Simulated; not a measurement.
BeCo: what a set of calculations says

Plane-wave DFT with scalar-relativistic PAW potentials. The crystal relaxes under PBE to Pm-3m with a = 2.593 Å, 8.72 Å³/atom. Collinear spin; the largest site moment is 0.43 μB.

Space group Pm-3m (No. 221). a = 2.593 Å, b = 2.593 Å, c = 2.593 Å, α = 90.00°, β = 90.00°, γ = 90.00°
```csv
atom,site,symmetry,x,y,z
Be,1a,m-3m,0.0000,0.0000,0.0000
Co,1b,m-3m,0.5000,0.5000,0.5000
```

Each line comes from a run of its own, at the level named and at that level's relaxed cell.

- Compression. r2SCAN: B0 = 207 GPa, B' = 4.6.
- Elasticity. LDA: B = 229, G = 139, E = 346 GPa, ν = 0.25 (Hill).
- Under pressure. PBE: at 90 GPa the volume is 76.8 % of its rest value, relaxed within the start's symmetry (group found there: Pm-3m).

All values are for 0 K without zero-point motion.

Cost: 17 of the runs behind this (inputs of 2 atoms) needed 18 s to 3 min of wall time each (median 33 s), on one thread of Arm Neoverse V1 or Arm Neoverse V2 (where recorded). Some hosts were shared with other jobs. The program was a development build.
